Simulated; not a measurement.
What is wrong with this input? (Te2Mo)

The input below was meant for crystalline Te2Mo, with LDA, plane waves and PAW.

```yaml
crystal:
  lattice:
    - [6.3616090156, 0.0, 0.0]
    - [0.0, 3.48040306, 0.0]
    - [-0.0857412231, 0.0, 36.1758904685]
  atoms:
    - { symbol: Te, position: [0.07915213, 0.75, 0.44347268] }
    - { symbol: Te, position: [0.92084787, 0.25, 0.55652732] }
    - { symbol: Te, position: [0.5707489, 0.25, 0.45929642] }
    - { symbol: Te, position: [0.4292511, 0.75, 0.54070358] }
    - { symbol: Mo, position: [0.81865244, 0.75, 0.50253463] }
    - { symbol: Mo, position: [0.18134756, 0.25, 0.49746537] }
basis:
  ecutwfc: 420
kpoints:
  mp_grid: { grid: [6, 10, 1] }
hamiltonian:
  xc: pbe96
scf:
  occupations: { method: gaussian, width: 0.1 }
output:
  forces: true
  stress: true
  eigenvalues: true
```

Command:

```bash
dft run input.yaml --threads 1 --pin off --max-ram 2560MiB --backend cpu --events-out ev --progress --plain --runs-dir out
```

Output, shortened:

```text
Error: YAML parse error: error: line 18 column 7: hamiltonian.xc: unknown variant `pbe96`, expected one of `lda`, `lda-pw`, `pw92`, `pbe`, `pbesol`, `rpbe`, `revpbe`, `blyp`, `pbe0`, `revpbe0`, `b3lyp`, `b3lyp5`, `hse06`, `wpbeh`, `hiss`, `lc_wpbe`, `cam_b3lyp`, `hf`, `r2scan`, `r2scanh`, `r2scan0`, `r2scan50`
  --> <input>:18:7
   |
16 |   mp_grid: { grid: [6, 10, 1] }
17 | hamiltonian:
18 |   xc: pbe96
   |       ^ hamiltonian.xc: unknown variant `pbe96`, expected one of `lda`, `lda-pw`, `pw92`, `pbe`, `pbesol`, `rpbe`, `revpbe`, `blyp`, `pbe0`, `revpbe0`, `b3lyp`, `b3lyp5`, `hse06`, `wpbeh`, `hiss`, `lc_wpbe`, `cam_b3lyp`, `hf`, `r2scan`, `r2scanh`, `r2scan0`, `r2scan50`
19 | scf:
20 |   occupations: { method: gaussian, width: 0.1 }
   |
```

**Question.** Name the fault and the cure.

**Answer.** The fault is a functional's name that the program doesn't know. The name isn't in the program's list. The cure is a listed name.

Mended input, as a difference:

```diff
 hamiltonian:
-  xc: pbe96
+  xc: lda
```

With the mended input the run converges and gives a largest force of 0.479 eV/Å, no gap.

The mended run took 86 s on 1 thread of Intel(R) Xeon(R) Processor @ 2.70GHz, with other jobs on the host, peak memory 1.1 GiB.